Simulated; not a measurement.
Crystal: HfPbO3.

```
Pb Hf O
1.0
     4.15548    0.00000    0.00000
     0.00000    4.15548    0.00000
     0.00000    0.00000    4.15548
Pb Hf O
1 1 3
Direct
  0.00000 0.00000 0.00000
  0.50000 0.50000 0.50000
  0.50000 0.50000 0.00000
  0.50000 0.00000 0.50000
  0.00000 0.50000 0.50000
```

The cell comes from a database or a generator and needn't be the stable form of this composition.

Base run:

```yaml
Program: an electronic-structure code
Functional: r2SCAN
Potentials_or_basis: all-electron LAPW, scalar-relativistic
Cutoff: 397 eV (chosen from the basis error)
Basis_error_allowed: 0.002 eV/atom
k_mesh: 7 × 7 × 7
Occupations: fermi-dirac, width 0.05 eV
Spin: no spin polarisation
```

Its results: band gap on the k mesh 3.17 eV, indirect (least direct gap 3.25 eV); pressure -2.9 GPa.

Problem. The run is repeated on the same cell with these changes: functional from r2SCAN to LDA. What comes out?

Solution. Band gap on the k mesh 2.59 eV, indirect (least direct gap 2.72 eV); pressure -8.7 GPa.

r2SCAN gives the wider gap, since meta-GGAs in the generalised Kohn-Sham scheme recover part of the derivative discontinuity.

Caveats: spin-orbit coupling is left out, which as a rule narrows the gap of such compounds by several tenths of an eV; the mesh misses the band edges, which the band path finds closer together.

Wall time of the runs with 5 atoms in the input: r2SCAN band structure, 24 s; LDA band structure, 25 s. They ran on 4 threads of AMD EPYC 7R13 (Zen 3). The times give a sense of scale, and aren't a controlled comparison. The hosts were shared, so the times are rough. The program was a development build.
